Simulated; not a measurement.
## Bands of LaN

```
CELL_PARAMETERS angstrom
0.00000 2.64500 2.64500
2.64500 0.00000 2.64500
2.64500 2.64500 0.00000
ATOMIC_POSITIONS crystal
La 0.00000 0.00000 0.00000
N 0.50000 0.50000 0.50000
```

Atoms are numbered in the order listed.

The cell is COD entry 1537959, as deposited and not checked against the literature; nothing was relaxed.

Spin–orbit coupling is left out, though it moves levels of the heavy atoms by tenths of an eV or more.

All numbers below come from DFT, PBE, all-electron LAPW, scalar-relativistic.

Settings: a Γ-centred 8×8×8 k mesh, Fermi–Dirac smearing of 0.01 eV, basis error target 1 meV/atom, no spin polarisation.

Points in fractions of the reciprocal vectors of this cell: Γ (0, 0, 0), X (0.5, 0, 0.5), U (0.625, 0.25, 0.625), K (0.375, 0.375, 0.75), L (0.5, 0.5, 0.5), W (0.5, 0.25, 0.75). The path joins them by straight lines in the order Γ–X–U–K–Γ–L–W–X; legs that retrace an earlier one aren't tabulated. Energies are in eV from the Fermi level.

Question: Is there a gap?

Answer: None at this level of theory (metallic, semimetallic, or a small gap that the functional closes).

Question: List the levels between -20 and 2.5 eV at the symmetry points.

Answer: 
Γ: -14.24 (×3), -11.90, -0.45 (×3)
X: -15.71, -14.82 (×2), -12.07, -0.16 (×2), -0.05, 0.05
U: -15.54, -15.47, -14.66, -11.26, -1.45, -1.02, -0.26, 1.63
K: -15.54, -15.47, -14.66, -11.26, -1.45, -1.02, -0.26, 1.63
L: -16.49, -14.37 (×2), -10.02, -3.07, -2.06 (×2)
W: -15.29 (×2), -15.25, -11.14, -1.85, -0.42 (×2)

The run behind this (2 atoms in its input) took 10 s of wall time on one thread (processor not recorded). The program was a development build.
